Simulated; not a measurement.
## Si: largest V_zz and pressure against volume scale

All results are calculated. Periodic Kohn-Sham DFT of a crystal at fixed atoms, scaled to volume_scale times the given cell; pressure positive in compression, energy less spherical unpolarised free atoms, largest_vzz the field gradient of largest size among the nuclei.

The cell before it is scaled or strained (space group Imma, No. 74):
```
CELL_PARAMETERS angstrom
-2.25100 2.36850 1.27500
2.25100 -2.36850 1.27500
2.25100 2.36850 -1.27500
ATOMIC_POSITIONS crystal
Si 0.80700 0.55700 0.25000
Si 0.19300 0.44300 0.75000
```

Settings of every row: method frozen-core PAW; functional PBE; relativity scalar; k mesh 16x16x16; filling fermi-dirac; smearing width 0.05 eV; wave cutoff 420 eV; paw set soft_2.

Atom start moment: 0 on all atoms.

Limits: no gap: field gradients move with the k mesh.

| row | volume scale | V (Å³/atom) | largest V_zz (1e21 V/m^2) | pressure (GPa) |
| --- | --- | --- | --- | --- |
| 1 | 0.94 | 12.78 | -2.736 | 27.914 |
| 2 | 0.95 | 12.916 | -2.712 | 25.63 |
| 3 | 0.96 | 13.051 | -2.689 | 23.456 |
| 4 | 0.98 | 13.323 | -2.645 | 19.418 |
| 5 | 0.99 | 13.459 | -2.624 | 17.544 |
| 6 | 1 | 13.595 | -2.603 | 15.76 |
| 7 | 1.01 | 13.731 | ? | ? |
| 8 | 1.02 | 13.867 | -2.559 | 12.444 |
| 9 | 1.04 | 14.139 | -2.515 | 9.439 |
| 10 | 1.05 | 14.275 | -2.492 | 8.046 |
| 11 | 1.06 | 14.411 | -2.47 | 6.72 |

Question: what largest V_zz and pressure should row 7 give?

Worked fit of largest V_zz. Take t = volume scale − 1. The shown rows have t = -0.06, -0.05, -0.04, -0.02, -0.01, 0, 0.02, 0.04, 0.05, 0.06. Their means are -0.001 and -2.6045 1e21 V/m^2; the sums about the means are S_tt = 0.01629 and S_ty = 0.03584, whose ratio is the slope. Least squares give largest V_zz = −2.6023 + 2.2 × t 1e21 V/m^2. The rows lie off it by -0.002, 0.000, 0.001, 0.001, 0.000, -0.001, -0.001, -0.001, 0.000, 0.000. The withheld row has t = 0.01, so the fit gives −2.6023 + 2.2 × (0.01) = -2.580 1e21 V/m^2.

The calculation gave -2.581 1e21 V/m^2. The fit lies 0.001 1e21 V/m^2 (0.38 % of the column's range) above it, one unit of the last digit.

Worked fit of pressure. Take u = (V_r/V)^(2/3) − 1 with V_r = 13.527 Å³ an atom, which is twice the finite (Eulerian) strain; such expansions in the strain, on which the Birch-Murnaghan equation of state is built, carry the rest volume and the bulk modulus. The shown rows have u = 0.0386, 0.03129, 0.02417, 0.01018, 0.00337, -0.00334, -0.01641, -0.02907, -0.03525, -0.04132. Least squares give pressure = 16.6398 + 266.794 × u + 651.19 × u² GPa; a straight line predicts inner rows, each left out in turn, worse (root mean square 0.37 against 0.0078 GPa). The rows lie off it by 0.006, 0.005, -0.013, -0.005, -0.002, 0.004, 0.007, 0.005, 0.002, -0.008 (root mean square 0.0065 GPa). The withheld row has u = -0.00993, so the fit gives 16.6398 + 266.794 × (-0.00993) + 651.19 × (-0.00993)² = 14.055 GPa.

The calculation gave 14.061 GPa. The fit lies 0.006 GPa (0.028 % of the column's range) below it; its largest miss of a shown row is 0.013 GPa.

Cost: 11 timed runs behind this (inputs of 2 atoms) needed 10 to 33 s of wall time each (median 13 s), on one thread of Arm Neoverse V1 (where recorded). Some hosts were shared, and the program was a development build.
